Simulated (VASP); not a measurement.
Wanted: the native input for a VASP 6.6.1 run.

```yaml
Task: band structure
Functional: PBE
Potentials_or_basis: VASP PAW PBE potentials, release 64 (Zr_sv_GW, O_GW)
Cutoff: 900 eV
k_mesh: 5 × 5 × 6
Occupations: fermi-dirac, width 0.05 eV
Spin: no spin polarisation
Further_INCAR_settings: ALGO = Normal; EDIFF = 1e-07
```

Crystal: ZrO2.

```
Zr O
1.0
     4.86771    0.00000    0.00000
     0.00000    4.86771    0.00000
     0.00000    0.00000    3.25880
Zr O
2 4
Direct
  0.50000 0.50000 0.50000
  0.00000 0.00000 0.00000
  0.30560 0.69440 0.00000
  0.80560 0.80560 0.50000
  0.19440 0.19440 0.50000
  0.69440 0.30560 0.00000
```

Measurements of this composition are mostly on another form, of space group No. 14.

One way to write it, as run:

POSCAR

```
ZrO2
1.0
    4.8677074977      0.0000000000      0.0000000000
    0.0000000000      4.8677074977      0.0000000000
    0.0000000000      0.0000000000      3.2587998175
Zr O
2 4
Direct
    0.5000000000      0.5000000000      0.5000000000
    0.0000000000      0.0000000000      0.0000000000
    0.3055973300      0.6944026700      0.0000000000
    0.8055973300      0.8055973300      0.5000000000
    0.1944026700      0.1944026700      0.5000000000
    0.6944026700      0.3055973300      0.0000000000
```

INCAR.step1

```
PREC = Accurate
ENCUT = 900
EDIFF = 1E-7
ISMEAR = -1
SIGMA = 0.05
LREAL = False
LASPH = True
NELM = 100
ALGO = Normal
ISIF = 2
LWAVE = False
LCHARG = True
LMAXMIX = 4
GGA = PE
```

KPOINTS.step1

```
Automatic mesh
0
Gamma
  5 5 6
```

INCAR.step2

```
PREC = Accurate
ENCUT = 900
EDIFF = 1E-7
ISMEAR = 0
SIGMA = 0.05
LREAL = False
LASPH = True
NELM = 100
ALGO = Normal
ISIF = 2
LWAVE = False
LCHARG = False
LMAXMIX = 4
GGA = PE
ICHARG = 11
```

KPOINTS.step2

```
path GXMGZRAZ,XR,MA
20
line-mode
reciprocal
 0.0000000000  0.0000000000  0.0000000000  G
 0.0000000000  0.5000000000  0.0000000000  X

 0.0000000000  0.5000000000  0.0000000000  X
 0.5000000000  0.5000000000  0.0000000000  M

 0.5000000000  0.5000000000  0.0000000000  M
 0.0000000000  0.0000000000  0.0000000000  G

 0.0000000000  0.0000000000  0.0000000000  G
 0.0000000000  0.0000000000  0.5000000000  Z

 0.0000000000  0.0000000000  0.5000000000  Z
 0.0000000000  0.5000000000  0.5000000000  R

 0.0000000000  0.5000000000  0.5000000000  R
 0.5000000000  0.5000000000  0.5000000000  A

 0.5000000000  0.5000000000  0.5000000000  A
 0.0000000000  0.0000000000  0.5000000000  Z

 0.0000000000  0.5000000000  0.0000000000  X
 0.0000000000  0.5000000000  0.5000000000  R

 0.5000000000  0.5000000000  0.0000000000  M
 0.5000000000  0.5000000000  0.5000000000  A
```

Potentials or basis: VASP PAW PBE potentials, release 64 (Zr_sv_GW, O_GW).

Command:

```bash
$ cat potpaw_PBE.64/Zr_sv_GW/POTCAR potpaw_PBE.64/O_GW/POTCAR > POTCAR
$ cp INCAR.step1 INCAR
$ cp KPOINTS.step1 KPOINTS
$ mpirun -np 1 vasp_std > vasp.out
$ cp INCAR.step2 INCAR
$ cp KPOINTS.step2 KPOINTS
$ mpirun -np 1 vasp_std > vasp.out
```

Results of the run:

```json
{
  "Band gap on the k mesh": "3.62 eV, direct",
  "Band gap along the path": "3.61 eV, indirect (least direct gap 3.62 eV)"
}
```

Caveat: the log is that of the step along the path at fixed density, whose energy, stress, charges and moments have no meaning.

It took 12 min on 1 thread of Intel(R) Xeon(R) Platinum 8488C (Sapphire Rapids) (shared host), peak memory 0.92 GiB.
